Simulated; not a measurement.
# Energy ranking of HfGeS structures

Theory: DFT PBE, scalar-relativistic, plane waves, PAW. Settings: cutoff 420 eV, Γ-centred meshes no coarser than 0.19 Å⁻¹ for metals and 0.3 Å⁻¹ for insulators (2π included), Gaussian smearing.

These are static lattice energies at zero pressure. The comparison covers the computed candidates alone. The k mesh leaves about 4 meV/atom of noise in metals. Spin–orbit coupling is left out. No run is spin-polarised.

```json
{"#": "1", "started from": "database cell", "space group": "P4/nmm (No. 129)", "atoms": "6", "V (Å³/atom)": "17.6", "ΔE (meV/atom)": "0", "gap on mesh (eV)": "0.00"}
{"#": "2", "started from": "sites of a reported KZnP cell, changed", "space group": "P6_3/mmc (No. 194)", "atoms": "6", "V (Å³/atom)": "18.2", "ΔE (meV/atom)": "1040", "gap on mesh (eV)": "0.00"}
```

The lowest structure: Space group P4/nmm (No. 129), tetragonal, a = 3.636 Å, c = 7.993 Å. Hf is coordinated by 5 S at 2.71–2.75 Å and 4 Ge at 2.85 Å; around Ge lie 4 Ge at 2.57 Å and 4 Hf at 2.85 Å; around S lie 5 Hf at 2.71–2.75 Å (next S at 3.20 Å). Its energy against the elements is -1.05 eV/atom. Energies over the elements count from the lowest elemental structures computed at the same level, with no empirical corrections.

```
Hf Ge S
1.0
     3.63578    0.00000    0.00000
     0.00000    3.63578    0.00000
     0.00000    0.00000    7.99319
Hf Ge S
2 2 2
Direct
  0.00000 0.50000 0.27480
  0.50000 0.00000 0.72520
  0.00000 0.00000 0.00000
  0.50000 0.50000 0.00000
  0.00000 0.50000 0.61947
  0.50000 0.00000 0.38053
```

The second: Space group P6_3/mmc (No. 194), hexagonal, a = 4.705 Å, c = 5.688 Å. Around Hf lie 2 Hf at 2.84 Å, 6 Ge at 3.07 Å and 6 S at 3.07 Å; around Ge lie 5 S at 2.72–2.84 Å and 6 Hf at 3.07 Å; S has 5 Ge at 2.72–2.84 Å and 6 Hf at 3.07 Å.

Timing: 9 of the runs behind this (inputs of 2 to 32 atoms) took 1.4 s to 3.7 min of wall time each (median 32 s), on 1 to 10 threads of various Arm Neoverse and Intel Xeon processors (where recorded). Launch command of the longest: `dft run input.yaml --threads 1 --pin off --max-ram 2560MiB --backend cpu --events-out ev --progress --plain --runs-dir out`. Some hosts were shared, so the times are rough. The program was a development build.
